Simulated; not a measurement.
## Gradients around a point defect in Si3N4 with phosphorus replacing N

Defect: phosphorus replacing N, neutral cell, 42 atoms; a supercell of Si3N4 (space group P6_3/m) built from an entry of the Crystallography Open Database (COD), with the ions relaxed around the defect (PBE).

```cif
data_Si18PN23
_symmetry_space_group_name_H-M 'P-6'
_symmetry_Int_Tables_number 174
_cell_length_a 7.6170
_cell_length_b 7.6170
_cell_length_c 8.7402
_cell_angle_alpha 90.000
_cell_angle_beta 90.000
_cell_angle_gamma 120.000
loop_
_atom_site_label
_atom_site_type_symbol
_atom_site_symmetry_multiplicity
_atom_site_Wyckoff_symbol
_atom_site_fract_x
_atom_site_fract_y
_atom_site_fract_z
Si1 Si 3 j 0.1453 0.7878 0.0000
Si2 Si 6 l 0.1727 0.7661 0.3349
Si4 Si 6 l 0.4086 0.1699 0.1709
Si5 Si 3 k 0.4078 0.1712 0.5000
P P 1 c 0.3333 0.6667 0.0000
N20 N 2 h 0.3333 0.6667 0.3386
N22 N 2 i 0.6667 0.3333 0.1671
N23 N 1 f 0.6667 0.3333 0.5000
N25 N 3 j 0.3266 0.0404 0.0000
N26 N 6 l 0.3409 0.0253 0.3353
N28 N 6 l 0.2850 0.3057 0.1738
N29 N 3 k 0.2945 0.3209 0.5000
```

One atom of each set is listed.

All values are calculated (DFT, PBE, plane waves and PAW (field gradients read without the response of the frozen cores, which leaves them typically 4 to 6 % off), scalar-relativistic, 420 eV cutoff, Γ-centred 4×4×3 k-points, Fermi–Dirac smearing 0.01 eV), not measured.

Conventions: |V_zz| ≥ |V_yy| ≥ |V_xx|, η = (V_xx − V_yy)/V_zz, C_Q = eQV_zz/h.

Moments used: Q(14N) = 20.44 mb. A dash for C_Q marks nuclei without such a moment.

Problem. What gradients do the nuclei at and around the defect feel?

Solution. The run is not spin-polarised.

```csv
site,atoms alike,distance (Å),V_zz (10²¹ V/m²),η,C_Q (MHz)
P,1,0.00,-6.64,0.00,–
Si1,3,2.06,1.09,0.20,–
N25,3,2.87,-4.54,0.26,-2.24
N20,2,2.96,-5.35,0.00,-2.65
N28,6,3.00,-4.60,0.34,-2.27
Si2,6,3.40,-1.22,0.84,–
Si4,6,3.88,1.39,0.03,–
N26,6,3.99,-5.14,0.12,-2.54
N22,2,4.63,-5.23,0.00,-2.59
Si5,3,5.66,0.72,0.33,–
N23,1,6.20,-4.93,0.00,-2.44
```

The nearest sites are listed, then the nearest (where missing) and the farthest of each element: 11 of 12 sites, with |V_zz| up to 5.10 on the others.

In the pure host the sites of N and Si aren't cubic and carry a gradient already, which isn't given here, so their values aren't the defect's effect alone.

The impurity has 3 Si at 2.06 Å.

The defect repeats with the cell of 42 atoms, so it feels its images. N22, Si5 and N23 lie about as near to a second image as to the first, so V_zz and η there (zeros too) aren't those beside a lone defect. The relaxation keeps the site symmetry -6 of the start, so the impurity can't leave its site; a start off the site could end lower. The cell keeps the host's lattice, and with the defect in it the PBE pressure is 12 GPa.

Run time: the run behind this (42 atoms in its input) took 52 s on 4 threads of Intel Xeon 6975P-C (Granite Rapids), with a peak memory of 1.7 GiB. The command was `dft run input.yaml --threads 4 --pin off --max-ram 8192MiB --backend cpu --events-out ev --progress --plain --runs-dir out`. The machine was shared, so the time is rough. The program was a development build.
